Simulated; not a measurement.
Method: DFT PBE, scalar-relativistic, plane waves, PAW. All cells share a 420 eV cutoff and Γ-centred k meshes spaced at most 0.3 Å⁻¹ (0.19 for metals, 2π included).

These are static lattice energies at zero pressure. The comparison covers the computed candidates alone. For metals, differences of a few meV/atom aren't resolved. No run is spin-polarised.

**Question.** Which of these relaxed structures of Ca₂Cu is the lowest in energy?
A.

Space group Fd-3m:1 (No. 227). a = 9.329 Å, b = 9.329 Å, c = 9.329 Å, α = 90.00°, β = 90.00°, γ = 90.00°
```tsv
atom	site	symmetry	x	y	z
Ca	16d	.-3m	0.1250	0.6250	0.1250
Cu	8a	-43m	0.5000	0.0000	0.5000
```

B.

Space group P6/mmm (No. 191). a = 5.299 Å, b = 5.299 Å, c = 3.283 Å, α = 90.00°, β = 90.00°, γ = 120.00°
```tsv
atom	site	symmetry	x	y	z
Ca	2d	-6m2	0.3333	0.6667	0.5000
Cu	1a	6/mmm	0.0000	0.0000	0.0000
```

C.

Space group P4_2/mnm (No. 136). a = 6.870 Å, b = 6.870 Å, c = 4.250 Å, α = 90.00°, β = 90.00°, γ = 90.00°
```tsv
atom	site	symmetry	x	y	z
Ca	4f	m.2m	0.2964	0.2964	0.0000
Cu	2a	m.mm	0.0000	0.0000	0.0000
```

D.

Space group Pnma (No. 62). a = 6.064 Å, b = 4.178 Å, c = 14.477 Å, α = 90.00°, β = 90.00°, γ = 90.00°
```csv
atom,site,symmetry,x,y,z
Ca,4c,.m.,0.1327,0.7500,0.8351
Ca,4c,.m.,0.3657,0.7500,0.0915
Cu,4c,.m.,0.3903,0.7500,0.4839
```

**Answer.** D. The Pnma (No. 62) one; the nearest of the others lies 109 meV/atom higher.

Time and hardware: 6 of the runs behind this (PBE cell relaxation) took 4.4 s to 19 min of wall time each (median 28 s), on one thread of various AMD EPYC, Arm Neoverse and Intel Xeon processors. Launch command: `dft run input.yaml --threads 1 --pin off --max-ram 2560MiB --backend cpu --events-out ev --progress --plain --runs-dir out`. The hosts were shared, so the times are rough. The program was a development build.
